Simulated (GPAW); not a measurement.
TiSeS:

```
Se Ti S
1.0
     3.48827    0.00000    0.00000
    -1.74413    3.02093    0.00000
     0.00000    0.00000    6.18189
Se Ti S
1 1 1
Cartesian
  1.7441 1.0070 1.5035
  0.0000 2.0140 6.0952
  0.0000 0.0000 4.7651
```

The cell comes from a database or a generator and needn't be the stable form of this composition.

Base run:

```yaml
Program: GPAW 26.7.0
Functional: PBEsol
Potentials_or_basis: PAW data sets generated in the run's folder for this functional
Cutoff: 600 eV
Basis: pw
k_mesh: 8 × 8 × 4
Occupations: fermi-dirac, width 0.05 eV
Spin: no spin polarisation
Hubbard_terms: Ti d U = 2 eV
```

Its results: pressure -1.5 GPa; largest force 0.079 eV/Å.

Problem. The run is repeated on the same cell with these changes: hubbard terms from Ti d U = 2 eV to Ti d U = 1 eV. What comes out?

Solution. Pressure -2.1 GPa; largest force 0.082 eV/Å.

Caveats: this functional lacks dispersion, which binds the layers, so the pressure and a relaxed spacing across them are unreliable; U without spin polarisation on a metal has little footing.

Timing: of two timed runs behind this (PBEsol+U band structure; inputs of 3 atoms), the shorter took 63 s of wall time and the longer 64 s, on one thread of Arm Neoverse V2. The hosts were shared, so the times are rough.
